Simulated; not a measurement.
## FeCo, space group Cmmm: a comparison of magnetic orders, step by step

Computed with an electronic-structure code through its Python package.

Notebook, run cell by cell (the value of a cell's last expression is shown):

```python
import dft as az
import numpy as np


def count_gap(report):
    # lowest empty less highest filled band, counting bands; zero where they overlap
    return max(report.get("gap_by_band_count_ev") or 0.0, 0.0)
```

```python
CELL = [
    (1.416725, -2.007249, 0.0),
    (1.416725, 2.007249, 0.0),
    (0.0, 0.0, 3.99452),
]
ATOMS = [
    ("Fe", (0.5, 0.5, 0.5)),
    ("Co", (0.0, 0.0, 0.0)),
]
```

```python
def with_moments(moments):
    crystal = az.Crystal(lattice=az.Lattice.of(CELL))
    for (symbol, position), moment in zip(ATOMS, moments):
        crystal = crystal.atom(symbol, position, moment=moment or None)
    return crystal
```

```python
# starting moments in muB, one an atom
orders = {
    "FM": [4.2, 3.0],
    "AFM": [4.2, -3.0],
}
```

```python
rows = []
for label, moments in orders.items():
    job = (
        with_moments(moments).calculation()
        .functional("pbesol")
        .basis(35 * az.Ry)
        .kpoints(spacing=0.32)
        .occupations("cold", width=0.05)
        .spin("collinear")
        .band_table()
    )
    r = job.run(threads=1).report
    rows.append((label, r["free_energy_ev"], r["magnetization_mub"], r["absolute_magnetization_mub"], max(abs(m) for m in r["site_moments_mub"]), count_gap(r)))
    print(label, "site moments:", [round(m, 2) for m in r["site_moments_mub"]])

# the same cell with no spin polarisation
plain = (
    with_moments([0] * len(ATOMS)).calculation()
    .functional("pbesol")
    .basis(35 * az.Ry)
    .kpoints(spacing=0.32)
    .occupations("cold", width=0.05)
    .band_table()
)
r = plain.run(threads=1).report
rows.append(("NM", r["free_energy_ev"], 0.0, 0.0, 0.0, count_gap(r)))
```

    DeckWarning: where an SCF of this run starts from atoms to list the orders of its open shells, Fe (site 0, from 0) starts with 4.00 μB on its 3d shell, in the place of the 4.20 μB that the deck gives it: its open shells can hold no more by Hund's first rule. [...]
    FM site moments: [2.57, 1.82]
    RunWarning: the starting moments were not kept: 1 of 2 ended reversed and 1 kept their direction, counting a site from 0.1 μB. The largest reversed, site 1 (counted from 0, in the order of the report's site_moments_mub), started with -3.0 μB and closes at [...]
    AFM site moments: [2.57, 1.82]

```python
lowest = min(row[1] for row in rows)
rows = [(row[0], 1000 * (row[1] - lowest) / 2, *row[2:]) for row in sorted(rows, key=lambda row: row[1])]
print("         order  meV/magnetic atom         net muB    absolute muB  largest site muB  gap by band count eV")
for row in rows:
    print(f"{str(row[0]):>14s}  {row[1]:17.2f}  {row[2]:14.3f}  {row[3]:14.3f}  {row[4]:16.3f}  {row[5]:20.3f}")
print("lowest of these starts:", rows[0][0])
```

             order  meV/magnetic atom         net muB    absolute muB  largest site muB  gap by band count eV
                FM               0.00           4.291           4.537             2.566                 0.000
               AFM               0.00           4.291           4.537             2.566                 0.000
                NM             513.74           0.000           0.000             0.000                 0.000
    lowest of these starts: FM

In order of energy: ferromagnetic (+0.0 meV an atom, largest site moment 2.57 μB), ferromagnetic (+0.0 meV an atom, largest site moment 2.57 μB) and non-magnetic (+513.7 meV an atom, largest site moment 0.00 μB). These are the states reached from the starts typed.

Notes:
- The SCF didn't keep the moments it started from (some shrank, vanished or turned); what is printed is the state reached.
- The mesh is modest for a metal, so energies can be off by several to tens of meV an atom and pressures by half a GPa or more; differences at equal mesh fare better.
- A gap by band count of zero or less means overlapping bands, a metal, and at an odd count of electrons it is no gap at all.
- This cell is a computed structure, which may not be the phase found in nature.
- Levels are Kohn-Sham eigenvalues on this mesh.
- Warnings are shown shortened and without file and line.
- Each row is the state reached from that start at the given structure, not necessarily the lowest of its order; other orders weren't tried.
- Finished in 31 s on 1 thread of Arm Neoverse V1, on a shared host, peak memory 0.47 GiB.
